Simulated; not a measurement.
# Ca under changes of volume

One of the cells (42.718 Å³/atom); the others are scaled copies at fixed shape and fractional positions:

```
CELL_PARAMETERS angstrom
-2.20520 2.20520 2.19611
2.20520 -2.20520 2.19611
2.20520 2.20520 -2.19611
ATOMIC_POSITIONS crystal
Ca 0.50000 0.50000 0.00000
```

This isn't the form of Ca at room conditions, which is fcc.

* Program: an electronic-structure code
* Functional: r2SCAN
* Dispersion: D3(BJ)+ATM
* Potentials or basis: all-electron LAPW, point nuclei
* Cutoff: 87 eV (chosen from the basis error)
* Basis error allowed: 0.001 eV/atom
* k mesh: 9 × 9 × 9
* Occupations: tetrahedron
* Spin: collinear spin, random start
* Starting moments: [-0.03] μB

```tsv
volume (Å³/atom)	energy over the lowest point (meV/atom)	pressure (GPa)
40.155	7.25	0.8
41.009	2.75	0.4
41.864	?	?
42.718	0.00	-0.3
43.573	1.52	-0.6
44.427	4.82	-0.9
45.281	9.77	-1.2
```

Question: What does the run at 41.864 Å³/atom give?

Answer: Energy over the lowest point 0.56 meV/atom; pressure 0.0 GPa.

Worked out: A Birch-Murnaghan fit of order 3 (a polynomial in V^(-2/3)) to the other rows has its minimum at 42.45 Å³/atom with B0 = V·E''(V) = 17.9 GPa (rough, since the energies scatter) at fixed shape and positions, which overstates the stiffness. It gives 0.37 meV/atom at 41.864 Å³/atom, against the run's 0.56, and -dE/dV = 0.3 GPa, against 0.0.

Energies are extrapolated to zero smearing.

Caveats: pairwise dispersion overbinds metals, which lowers pressure and volume; with tetrahedron occupations forces and stress needn't match the slope of the energy; the starting moments weren't kept.

Timing: 7 timed runs behind this needed 9.1 to 10 s of wall time each (median 9.7 s), on one thread of Intel Xeon 6975P-C (Granite Rapids). Launch command: `dft run input.yaml --threads 1 --pin off --max-ram 2560MiB --backend cpu --events-out ev --progress --plain --runs-dir out`. The hosts were shared, so the times are rough. The program was a development build.
